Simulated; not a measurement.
# What internal relaxation does to the elastic constants of Al3Cu

Computed with DFT PBE, scalar-relativistic, plane waves, PAW. Cutoff 420 eV, 16×16×6 k-points (Γ-centred), Fermi-Dirac smearing of 0.15 eV. No spin polarisation.

Relaxed structure:
```
CELL_PARAMETERS angstrom
2.80960 0.00000 0.00000
0.00000 2.80960 0.00000
0.00000 0.00000 7.64462
ATOMIC_POSITIONS crystal
Al 0.00000 0.00000 0.50000
Al 0.50000 0.50000 0.22347
Al 0.50000 0.50000 0.77653
Cu 0.00000 0.00000 0.00000
```

In a metal, frequencies and elastic constants depend on the k mesh and the smearing, soft modes and shear constants most.

Clamped-ion constants (GPa, Voigt order; atoms follow the strain homogeneously):
```
134.9  93.4  58.4   0.0   0.0   0.0
 93.4 134.9  58.4   0.0   0.0   0.0
 58.3  58.3 167.3   0.0   0.0   0.0
  0.0   0.0   0.0  47.5   0.0   0.0
  0.0   0.0   0.0   0.0  47.5   0.0
  0.0   0.0   0.0   0.0   0.0  35.2
```

Question: What are the constants once the atoms relax in each strained cell?

Answer:
C11 = 131.5, C12 = 90.1, C13 = 55.7, C22 = 131.5, C23 = 55.7, C33 = 165.2, C44 = 41.0, C55 = 41.0, C66 = 35.2 GPa; the others vanish.
The Voigt shear modulus goes from 41.2 to 38.6 GPa and the Voigt bulk modulus from 95.2 to 92.3 GPa. Relaxation subtracts ΛᵀK⁻¹Λ/V, with Λ the forces that a strain puts on the atoms and K the zone-centre force constants. At a stable cell this can only lower the diagonal constants, and it acts only for strains that share their symmetry with an optical mode; elsewhere, and where the coupling is weak, the constants hardly move.

Cost: 2 runs of about 8.2 core-minutes in all, on AMD EPYC 7R43 (Zen 3), Intel Xeon 6975P-C (Granite Rapids) (shared hosts).